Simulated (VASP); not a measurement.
An input for VASP 6.6.1 (LaSe):

Contents of run.py:

```python
from ase.calculators.vasp import Vasp
from ase.dft.dos import DOS
from ase.spacegroup import crystal

atoms = crystal(
    ['La', 'Se'],
    basis=[[0.0, 0.0, 0.0], [0.5, 0.0, 0.0]],
    spacegroup=225,
    setting=1,
    cellpar=[6.06, 6.06, 6.06, 90.0, 90.0, 90.0],
    primitive_cell=True,
)
calc = Vasp(
    directory='calc',
    xc='tpss',
    pp='PBE',
    setups='minimal',
    prec='Accurate',
    encut=500,
    ediff=1e-06,
    ismear=-5,
    sigma=0.05,
    lreal=False,
    lasph=True,
    nelm=53,
    algo='Eigenval',
    isif=2,
    lwave=False,
    lcharg=False,
    lnoncollinear=True,
    magmom=[[0.0, 0.0, 0.0], [0.0, 0.0, 0.0]],
    lorbit=11,
    lsorbit=True,
    gga_compat=False,
    lmaxmix=6,
    lmixtau=True,
    kpts=[6, 6, 6],
    gamma=True,
    nbands=29,
)
atoms.calc = calc

print('energy (eV):', atoms.get_potential_energy())
print('free energy (eV):', atoms.get_potential_energy(force_consistent=True))
print('forces (eV/A):')
print(atoms.get_forces())
print('stress (eV/A^3, Voigt):', atoms.get_stress())
print('Fermi level (eV):', calc.get_fermi_level())
dos = DOS(calc, width=0.2, window=(-10, 10), npts=201)
print('E - E_F (eV), DOS (1/eV)')
for e, g in zip(dos.get_energies(), dos.get_dos()):
    print(f'{e:8.3f} {g:10.4f}')
```

Potentials or basis: VASP PAW PBE potentials, release 64 (La, Se).

Command:

```bash
$ python run.py
```

**Question.** How does this run end?

**Answer.** The run stopped without a result. It printed:

Output:

```text
Traceback (most recent call last):
  ...
ValueError: The truth value of an array with more than one element is ambiguous. Use a.any() or a.all()
```

Time and hardware: the VASP run behind this (2 atoms in its input) lasted 3.2 s of wall time on one MPI rank of Intel Xeon Platinum 8559C (Emerald Rapids). The host was shared with other jobs.
